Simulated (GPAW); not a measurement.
# PbI2 (P-3m1) in GPAW: reference runs

Reference runs on PbI2: the cell as given.

Everything below comes from runs of GPAW 26.7.0. Logs are shortened: lines on timing, memory, paths and dates and some standing lists are left out, and cuts for length are marked. The log counts tension as positive stress, the text compression.

**1. The structure**

The structure is trigonal, space group P-3m1 (No. 164). The conventional cell has a = 4.555 Å, b = 4.555 Å, c = 6.977 Å, α = 90.00°, β = 90.00°, γ = 120.00°. Pb (site symmetry -3m) is surrounded by 6 I at 3.21 Å. I (site symmetry 3m) is surrounded by 3 Pb at 3.21 Å.

**2. Single point, PBE**

File run.py:

```python
from ase import Atoms
from ase.dft.bandgap import bandgap
from ase.io import write
from ase.units import Bohr, GPa
from gpaw import GPAW, PW
from gpaw.elf import elf_from_dft_calculation

atoms = Atoms(['Pb', 'I', 'I'],
              cell=[[4.555, 0.0, 0.0],
                    [-2.2775, 3.9447457142, 0.0],
                    [0.0, 0.0, 6.977]],
              scaled_positions=[[0.0, 0.0, 0.0],
                                [0.6666666667, 0.3333333333, 0.735],
                                [0.3333333333, 0.6666666667, 0.265]],
              pbc=True)

calc = GPAW(mode=PW(600),
            xc='PBE',
            kpts={'size': (7, 7, 4), 'gamma': True},
            occupations={'name': 'fermi-dirac', 'width': 0.05},
            nbands=25,
            convergence={'density': 1e-05, 'energy': 1e-05},
            maxiter=150,
            txt='gpaw.txt')
atoms.calc = calc
energy = atoms.get_potential_energy()
forces = atoms.get_forces()
stress = atoms.get_stress()
calc.write('gs.gpw')
write('result.traj', atoms)
print(f'Energy: {energy:.6f} eV')
print('Forces (eV/A):')
print(forces.round(4))
print('Stress (GPa):', (stress / GPa).round(3))
print('Fermi level:', round(calc.get_fermi_level(), 4), 'eV')
print(f'Gap: {bandgap(calc)[0]:.4f} eV, direct: {bandgap(calc, direct=True)[0]:.4f} eV')

# fields on the real-space grid
write('density.cube', atoms, data=calc.get_pseudo_density() * Bohr**3)
write('potential.cube', atoms, data=calc.get_electrostatic_potential())
write('elf.cube', atoms, data=elf_from_dft_calculation(calc).data)
```

Potentials or basis: GPAW PAW data sets (gpaw-data 1.2.1), pw.

On the command line:

```sh
$ OMP_NUM_THREADS=1 python run.py
```

gpaw.txt:

```text
__  _  _
 | _ |_)|_||  |
 |__||  | ||/\| - 26.7.0

Input parameters:
  mode=PW(ecut=600.0),
  convergence={'density': 1e-05, 'energy': 1e-05},
  kpts=MonkhorstPack(size=(7, 7, 4), gamma=True),
  maxiter=150,
  nbands=25,
  occupations=Occupations(name='fermi-dirac', width=0.05),
  xc=XC(name='PBE')

Diagonalizing LCAO Hamiltonian
Converting LCAO to pw mode

             I

         I

       Pb

Atoms  # Å, Bohr magnetons
|   | symbol |         x |        y |        z |    initial magnetic moments |
|---|--------|-----------|----------|----------|-----------------------------|
| 0 |     Pb |  0.000000 | 0.000000 | 0.000000 | ( 0.0000,  0.0000,  0.0000) |
| 1 |      I |  2.277500 | 1.314915 | 5.128095 | ( 0.0000,  0.0000,  0.0000) |
| 2 |      I | -0.000000 | 2.629830 | 1.848905 | ( 0.0000,  0.0000,  0.0000) |

Unit cell  # Å
| periodic |         x |        y |        z |  lengths |     angles |
|----------|-----------|----------|----------|----------|------------|
|      yes |  4.555000 | 0.000000 | 0.000000 | 4.555000 |  90.000000 |
|      yes | -2.277500 | 3.944746 | 0.000000 | 4.555000 |  90.000000 |
|      yes |  0.000000 | 0.000000 | 6.977000 | 6.977000 | 120.000000 |

Number of symmetries: 12
Symmetry operations  # r_c * U_cc + t_c -> r_c
|    | kind |            matrix            |
|----|------|------------------------------|
|  0 |  σ   |  1, 1, 0,  0,-1, 0,  0, 0, 1 |
|  1 |  S6  |  1, 1, 0, -1, 0, 0,  0, 0,-1 |
|  2 |  E   |  1, 0, 0,  0, 1, 0,  0, 0, 1 |
|  3 |  C2  |  1, 0, 0, -1,-1, 0,  0, 0,-1 |
|  4 |  C2  |  0, 1, 0,  1, 0, 0,  0, 0,-1 |
|  5 |  C3  |  0, 1, 0, -1,-1, 0,  0, 0, 1 |
|  6 |  S6  |  0,-1, 0,  1, 1, 0,  0, 0,-1 |
|  7 |  σ   |  0,-1, 0, -1, 0, 0,  0, 0, 1 |
|  8 |  σ   | -1, 0, 0,  1, 1, 0,  0, 0, 1 |
|  9 |  i   | -1, 0, 0,  0,-1, 0,  0, 0,-1 |
| 10 |  C3  | -1,-1, 0,  1, 0, 0,  0, 0, 1 |
| 11 |  C2  | -1,-1, 0,  0, 1, 0,  0, 0,-1 |

BZ-sampling:
  Number of BZ points: 196
  Number of IBZ points: 28

  Monkhorst-Pack size: [7, 7, 4]
  Monkhorst-Pack shift: [0.0, 0.0, 0.125]

K-points  # in reciprocal-cell coordinates
|     |                                coordinates |     weight |
|-----|--------------------------------------------|------------|
|   0 | (  0.00000000,   0.00000000,   0.00000000) | 0.00510204 |
|   1 | (  0.00000000,   0.00000000,   0.25000000) | 0.01020408 |
|   2 | (  0.00000000,   0.00000000,   0.50000000) | 0.00510204 |
|   3 | (  0.14285714,   0.00000000,  -0.25000000) | 0.03061224 |
|   4 | (  0.14285714,   0.00000000,   0.00000000) | 0.03061224 |
|   5 | (  0.14285714,   0.00000000,   0.25000000) | 0.03061224 |
|   6 | (  0.14285714,   0.00000000,   0.50000000) | 0.03061224 |
|   7 | (  0.28571429,  -0.14285714,   0.00000000) | 0.03061224 |
|   8 | (  0.28571429,  -0.14285714,   0.25000000) | 0.06122449 |
|   9 | (  0.28571429,  -0.14285714,   0.50000000) | 0.03061224 |
| ... |                                            |            |
|  27 | (  0.42857143,   0.42857143,   0.50000000) | 0.03061224 |

Plane wave coefficients: 4204
Cutoff: 600.0 eV

Spin-components: 1 (collinear spins)
Bands:           25
Projectors:      16
Spin-degeneracy: 2
Datatype:        complex128

Parallelization:
  kpt:    1
  domain: 1
  band:   1

Density:
  Valence electrons: 28.0
  Components: 1
  Grid points: [27 27 40]
  Charge: 0.0  # |e|

Potential:
  Grid points: [27 27 40]

species:
  Pb:
    name:    Lead
    Z:       82.0
    valence: 14
    core:    68
    charge:  0.0  # [|e|]
    compensation charges:
      type: gauss
      rc: 0.38  # [Å]
      lmax: 2
    cutoffs:
      filter: 2.36  # [Å]
      core: 2.43  # [Å]
    projectors
    | kind |    occ | energy [eV] | rcut [Å] |
    |------|--------|-------------|----------|
    |   6s |  2.000 |     -11.969 |    1.259 |
    |   6p |  2.000 |      -3.506 |    1.275 |
    |   5d | 10.000 |     -21.211 |    1.217 |
    |    s |        |      15.243 |    1.259 |
    |    p |        |      23.705 |    1.275 |
    |    d |        |       6.001 |    1.217 |

    Using partial waves for Pb as LCAO basis

  I:
    name:    Iodine
    Z:       53.0
    valence: 7
    core:    46
    charge:  0.0  # [|e|]
    compensation charges:
      type: gauss
      rc: 0.37  # [Å]
      lmax: 2
    cutoffs:
      filter: 2.06  # [Å]
      core: 2.90  # [Å]
    projectors
    | kind |    occ | energy [eV] | rcut [Å] |
    |------|--------|-------------|----------|
    |   5s |  2.000 |     -17.382 |    1.164 |
    |   5p |  5.000 |      -7.088 |    1.164 |
    |    s |        |       9.829 |    1.164 |
    |    p |        |      20.123 |    1.164 |
    |    d |        |       0.000 |    1.164 |

    Using partial waves for I as LCAO basis

Reference energy: -954356.054697  # eV

eigensolver:
  PPCG
  Converge bands: occupied
  niter=2

density mixing:
  MSR1-Mixer
  Pratt-step length: 0.05
  Maximum mixing coefficient: 0.75
  Old densities: 10
  SVD Regularization: 0.005
  Good broyden scale: 1.0
  Trust region scale: 1.0
  Backstep threshold: 4.0
  History deletion threshold: 6.0
  Fourier metric: weight=20.0, sigma=0.015

occupation numbers:
  Fermi-Dirac:
    width: 0.0500  # eV

poisson solver:
  ecut: 4800.0  # eV

xc functional:
  name: PBE with 2 nearest neighbor stencil

convergence criteria:
[... 6 lines left out ...]
|iter     | |      energy | eigst |  dens |
|---------|-|-------------|-------|-------|
|iter:   1| |   -8.904856 | -0.32 |       |
|iter:   2| |   -8.862797 | -2.19 | -1.37 |
|iter:   3| |   -8.742090 | -2.05 | -1.42 |
|iter:   4| |   -8.743987 | -3.67 | -1.91 |
|iter:   5| |   -8.744905 | -4.39 | -2.37 |
|iter:   6| |   -8.744911 | -5.61 | -3.18 |
|iter:   7| |   -8.744916c| -6.59 | -3.66 |
|iter:   8| |   -8.744917c| -7.31 | -4.15 |
|iter:   9| |   -8.744917c| -8.09c| -4.66 |
|iter:  10| |   -8.744917c| -8.55c| -5.41c|

Converged in 10 steps
Energy contributions relative to reference atoms: (reference = -954356.054697)

Energy contributions:
  Kinetic:          24.350667
  Coulomb:         -24.477144
  Zero:             -0.074321
  External:          0.000000
  Xc:               -8.544118
  Entropy:          -0.000000
  Spinorbit:         0.000000
  ----------------------------
  Free energy:      -8.744917
  Extrapolated:     -8.744917

dipole moment: (-9.637819, -16.693191, -29.524944)  # |e|*Ang

Fermi level: 3.977
Eigenvalues  # (at kpt = [0.000, 0.000, 0.000])
| band index |      eig [eV] | occ [0-2] |
|------------|---------------|-----------|
|          0 |       -13.408 |     2.000 |
|        ... |               |           |
|          6 |        -8.757 |     2.000 |
|          7 |        -4.128 |     2.000 |
|          8 |         1.559 |     2.000 |
|          9 |         1.665 |     2.000 |
|         10 |         1.665 |     2.000 |
|         11 |         1.761 |     2.000 |
[... 8 lines left out ...]
|         20 |        10.645 |     0.000 |
|         21 |        10.645 |     0.000 |
|        ... |               |           |
|         24 |        11.795 |     0.000 |

Gap: 2.196 eV
Transition (v -> c):
  (s=0, k=2, n=13, [0.00, 0.00, 0.50]) -> (s=0, k=2, n=14, [0.00, 0.00, 0.50])
No difference between direct/indirect transitions

Forces  # eV/Ang
|        x |        y |        z |
|----------|----------|----------|
|  0.00000 |  0.00000 |  0.00000 |  # Pb   0
|  0.00000 | -0.00000 | -0.16658 |  # I    1
| -0.00000 |  0.00000 |  0.16658 |  # I    2

Stress tensor  # eV/Ang^3
|         x |         y |         z |
|-----------|-----------|-----------|
| -0.011071 |  0.000000 |  0.000000 |
|  0.000000 | -0.011071 | -0.000000 |
|  0.000000 | -0.000000 | -0.011599 |

# Writing to gs.gpw (mode='')
```

Run time: 47 s. Hardware: 1 thread of Arm Neoverse V2, shared host; peak memory 0.24 GiB.

Results:

```yaml
Free_energy: -8.7449 eV
Pressure: 1.8 GPa
Largest_force: 0.167 eV/Å
Band_gap_on_the_k_mesh: 2.20 eV, direct
```

Forces in eV/Å, atoms in the order of the input:
```
Pb   0.000  0.000  0.000
I    0.000  0.000 -0.167
I    0.000  0.000  0.167
```

Stress tensor (GPa, compression positive):
```
1.77 0.00 0.00
0.00 1.77 0.00
0.00 0.00 1.86
```

Caveat: spin-orbit coupling is left out, which as a rule narrows the gap of such compounds by several tenths of an eV; an odd mesh through Γ misses points on the zone boundary, where band edges often lie; this functional lacks dispersion, which binds the layers, so the pressure and a relaxed spacing across them are unreliable. A hybrid or GW would open this gap; PBE tends to underestimate it.
